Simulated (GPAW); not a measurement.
As:

```
As
1.0
     2.70368    0.00000    0.00000
     0.00000    2.70368    0.00000
     0.00000    0.00000    2.70368
As
1
Direct
  0.50000 0.50000 0.50000
```

This isn't the form of As at room conditions, which is rhombohedral.

| Quantity | Value |
| --- | --- |
| Program | GPAW 26.7.0 |
| Task | relaxation of cell and atoms |
| Functional | RPBE |
| Potentials or basis | the program's PAW data sets (release 1.2.1) made for this functional |
| Cutoff | 600 eV |
| Basis | pw |
| k mesh | 10 × 10 × 10 |
| Occupations | fermi-dirac, width 0.05 eV |
| Spin | no spin polarisation |

At the start: pressure 3.9 GPa; volume 19.76 Å³/atom.

Q: Where does the relaxation end?

A: Over 3 steps the energy falls by 11.0 meV/atom and the volume is 20.67 Å³/atom (+4.6 %); space group Pm-3m (No. 221, to 0.05 Å).

Step by step:
```tsv
step	energy change (eV)	largest force (eV/Å)	pressure (GPa)	volume (Å³)
1	0.0000	0.0000	3.88	19.76
2	-0.0076	0.0000	2.06	20.17
3	-0.0110	0.0000	0.10	20.67
```

Final structure:
```
As
1.0
     2.74436    0.00000    0.00000
     0.00000    2.74436    0.00000
     0.00000    0.00000    2.74436
As
1
Direct
  0.50000 0.50000 0.50000
```

Caveat: the real-space grid changes only in steps as the cell moves.

Cost: the RPBE cell relaxation behind this took 11 s of wall time on one thread of Arm Neoverse V2. The host was shared with other jobs, which can slow a run.
